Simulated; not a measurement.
The system is EuMg2.

```
CELL_PARAMETERS angstrom
6.40000 0.00000 0.00000
-3.20000 5.54256 0.00000
0.00000 0.00000 10.35000
ATOMIC_POSITIONS crystal
Eu 0.66667 0.33333 0.93700
Eu 0.33333 0.66667 0.43700
Eu 0.66667 0.33333 0.56300
Eu 0.33333 0.66667 0.06300
Mg 0.66600 0.83300 0.75000
Mg 0.83300 0.16700 0.25000
Mg 0.16700 0.33400 0.75000
Mg 0.33400 0.16700 0.25000
Mg 0.16700 0.83300 0.75000
Mg 0.83300 0.66600 0.25000
Mg 0.00000 0.00000 0.50000
Mg 0.00000 0.00000 0.00000
```

| Quantity | Value |
| --- | --- |
| Program | unnamed code |
| Task | single point |
| Functional | PBE |
| Potentials or basis | built-in PAW |
| Cutoff | 420 eV (not typed: the program's choice for these potentials) |
| k mesh | 5 × 5 × 3 |
| Occupations | fermi-dirac, width 0.05 eV |
| Spin | collinear spin, ferromagnetic start |
| Starting moments | [7.0, 7.0, 7.0, 7.0, 0.0, 0.0, 0.0, 0.0, 0.0, 0.0, 0.0, 0.0] μB |

On this cell: pressure -1.3 GPa; largest force 0.080 eV/Å; net moment 29.47 μB per cell; site moments Eu +6.99; Mg +0.02, +0.01 μB; band gap on the k mesh none (metal or under the smearing width).

The same run follows on a disturbed copy (atoms moved at random, drawn with an rms of 0.05 Å):

```
Eu Mg
1.0
     6.40000    0.00000    0.00000
    -3.20000    5.54256    0.00000
     0.00000    0.00000   10.35000
Eu Mg
4 8
Direct
  0.66752 0.32776 0.93292
  0.33973 0.66615 0.43637
  0.66244 0.33776 0.56424
  0.33864 0.66159 0.06863
  0.66658 0.82307 0.74859
  0.83653 0.17171 0.25235
  0.15986 0.33245 0.74469
  0.33603 0.17204 0.24467
  0.15841 0.82834 0.74815
  0.82856 0.66392 0.24973
  0.01193 0.00557 0.49889
  0.00518 0.00277 0.99804
```

What does the disturbed cell give?

The energy (extrapolated to zero smearing) moves by +3.6 meV/atom; pressure -1.3 GPa; largest force 0.233 eV/Å; net moment 29.52 μB per cell; site moments Eu +6.98, +6.97; Mg +0.03, +0.02, +0.01 μB; band gap on the k mesh none (metal or under the smearing width).

Forces on the atoms (eV/Å):
```
Eu  -0.019  0.013  0.106
Eu  -0.097  0.055  0.075
Eu   0.110 -0.073 -0.128
Eu  -0.096  0.068 -0.201
Mg  -0.187  0.034  0.016
Mg  -0.060 -0.011 -0.045
Mg   0.054  0.091  0.092
Mg   0.109 -0.046  0.089
Mg   0.215 -0.026  0.029
Mg   0.086 -0.001 -0.006
Mg  -0.089 -0.056 -0.050
Mg  -0.026 -0.048  0.023
```

Stress tensor (GPa, compression positive):
```
-1.25 -0.02  0.03
-0.02 -1.23  0.01
 0.03  0.01 -1.36
```

Caveats: spin-orbit coupling is left out, which moves the levels of the heavy elements; without U or exact exchange the f levels are misplaced, which can close gaps and shift moments and volumes.

Time and hardware: of two timed runs behind this (PBE single point; inputs of 12 atoms), the shorter needed 20 s of wall time and the longer 2.9 min, on 4 threads of Arm Neoverse V2. Launch command: `dft run input.yaml --threads 4 --pin off --max-ram 11264MiB --backend cpu --events-out ev --progress --plain --runs-dir out`. The hosts were shared with other jobs. The program was a development build.
